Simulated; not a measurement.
BN: from supercell energies to defect levels (Mn on the B site)

All numbers below come from DFT PBE+D3(BJ), scalar-relativistic, plane waves, PAW. Settings: 420 eV cutoff, 2×2×2 k-mesh, shifted by half a step, Gaussian smearing of 0.01 eV, collinear spin.

Host crystal, relaxed:

```xyz
2
Lattice="1.2531 0.7235 3.2949 -1.2531 0.7235 3.2949 0.0000 -1.4469 3.2949" Properties=species:S:1:pos:R:3 pbc="T T T"
B     0.0000    0.0000    9.8817
N     0.0000    0.0000    3.2890
```

The Mn on the B site was set at (0.000, 0.000, 0.000) of the host cell, in a supercell of 48 sites (430 Å³), relaxed at fixed cell in each charge q. In charges +1, 0, -1 some atom moved by up to 1.2 Å, so the relaxed defect can differ in kind from the start: near the site, 3 N at 1.45 Å became 3 N at 1.79 Å (charge +1); 3 N at 1.83 Å (charge 0); 1 N at 1.92 Å, 2 N at 1.93 Å, 1 B at 2.52 Å, 2 N at 2.60 Å, 2 B at 2.60 Å (charge -1). The host's Kohn–Sham gap is 4.16 eV and its static dielectric constant 5.4 (mean). For each charge: the supercell's free energy over the neutral one with q electrons exchanged at the valence band top, F(q) − F(0) + qE_v; the image-charge term; and the term that aligns the potential far from the defect with the host's.

```
 q F(q) − F(0) + qE_v (eV) image charge (eV) alignment (eV)
+1                   -2.542              0.534           0.242
 0                    0.000              0.000           0.000
-1                    3.232              0.534          -0.432
```

Task: Add the terms and find the levels between neighbouring charges, ε(q/q′) = [A(q′) − A(q)]/(q − q′), with and without the two corrections.

Result: A(q): -1.766 eV for +1, 0.000 eV for 0, 3.334 eV for -1.
```csv
level,corrected (eV over E_v),uncorrected (eV)
(+1/0),1.77,2.54
(0/-1),3.33,3.23
```

As a check, a point charge in a simple cubic cell of this volume has q²αe²/(2εL) = 0.498 q² eV (e² = 14.40 eV Å, α = 2.837, L = 7.55 Å); the shape of the real cell and the anisotropy of ε can change it somewhat. The term grows as q², so it pushes donor levels down and acceptor levels up.

Task: Which of these charges is lowest with the Fermi level at the valence band top, at mid-gap and at the conduction band bottom?

Result: The line A(q) + qE_F that lies lowest gives the charge: +1 at E_F = 0.00 eV, 0 at E_F = 2.08 eV, -1 at E_F = 4.16 eV. Charges beyond those computed could lie lower near the band edges.

Manganese on the boron site is amphoteric among the charges computed, with a donor level near mid-gap at 1.77 eV and an acceptor level high in the gap at 3.33 eV; the neutral state is lowest between them. Formally, replacing trivalent boron gives Mn(III), with Mn(IV) and Mn(II) on losing or gaining an electron. The shortest Mn–N distances follow this order, growing from 1.79 Å through 1.83 Å to about 1.93 Å, as expected if the added charge enters Mn d states that are antibonding towards nitrogen. All exceed the host bond of 1.45 Å, since manganese is too large for the boron site. In the negative charge, the further N contacts at 2.60 Å are weak at most and suggest a shift towards a neighbouring layer. The host gap of 4.16 eV is well below the known gap of layered BN, mainly because a semilocal functional lacks the derivative discontinuity, so the depth below the conduction band is less certain than the order of the levels. As thermodynamic levels between relaxed structures, they don't give optical transition energies.

Wall-clock times with 48 atoms in the input, where recorded: PBE+D3(BJ) single point, 15 s on 4 threads of Arm Neoverse V1; PBE+D3(BJ) relaxation (2 runs), 2 to 2.1 min each on 4 threads of Intel Xeon 6975P-C (Granite Rapids). Launch command of the longest: `dft run input.yaml --threads 4 --pin off --max-ram 10240MiB --backend cpu --events-out ev --progress --plain --runs-dir out`. Each time covers all that its run computed. The machines were shared, and the program was a development build.
